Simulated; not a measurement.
## La vacancy in LaMg2Pd, calculated

Computed with a plane-wave PAW code (scalar-relativistic, PAW set soft_2): r2SCAN, no spin polarisation, 500 eV cutoff, k-mesh 3×3×2 shifted by half a step.

The relaxed host crystal (no gap at this level of theory):

```cif
data_structure
_symmetry_space_group_name_H-M 'P 1'
_symmetry_Int_Tables_number 1
_cell_length_a 5.6795
_cell_length_b 5.6795
_cell_length_c 8.3218
_cell_angle_alpha 90.000
_cell_angle_beta 90.000
_cell_angle_gamma 134.925
_cell_volume 190.06
loop_
_atom_site_label
_atom_site_type_symbol
_atom_site_fract_x
_atom_site_fract_y
_atom_site_fract_z
_atom_site_occupancy
La1 La 0.44020 0.55980 0.75000 1
La2 La 0.55980 0.44020 0.25000 1
Mg1 Mg 0.15435 0.84565 0.94544 1
Mg2 Mg 0.84565 0.15435 0.05456 1
Mg3 Mg 0.84565 0.15435 0.44544 1
Mg4 Mg 0.15435 0.84565 0.55456 1
Pd1 Pd 0.72239 0.27761 0.75000 1
Pd2 Pd 0.27761 0.72239 0.25000 1
```

Supercell of 32 atoms, rows of the matrix [[2,2,0],[-1,-1,1],[1,-1,0]] times the cell vectors; La vacancy at (0.440, 0.560, 0.750) in fractions of the cell above. Atoms are relaxed at the host's cell. The cell loses 1 of its 8 La, so this is a heavily defective crystal.

Q: How does the lattice relax around the defect?

A: Distances from the empty La site (Å), by shell of the perfect crystal:

```
shell      perfect crystal    relaxed, charge 0
 1 Pd                 2.96                 3.10
 2 Pd                 3.16                 3.25
 2 Mg                 3.41                 3.23
 8 Mg  3.51 (3.49 to 3.53)  3.42 (3.40 to 3.43)
```

```csv
charge,gap of the cell on the mesh (eV)
0,0.00
```

Formation energy of the neutral defect: 2.50 eV, taking atoms from and to the elements' standard states (no corrections for gases), so it belongs to those chemical potentials alone.

Caveats: small supercell, so energies and levels can be off by tenths of an eV; the atoms kept the symmetry of the start, so a distorted state could lie lower.

Wall-clock times, where recorded: r2SCAN single point (32 atoms), 14 s; r2SCAN cell relaxation (8 atoms), 57 s; r2SCAN relaxation (31 atoms), 2.2 min. They ran on 8 threads of Arm Neoverse V2. Launch command: `dft run input.yaml --threads 8 --pin off --max-ram 14336MiB --backend cpu --events-out ev --progress --plain --runs-dir out`. The times give a sense of scale, and aren't a controlled comparison. The machines were shared, so the times are rough. The program was a development build.
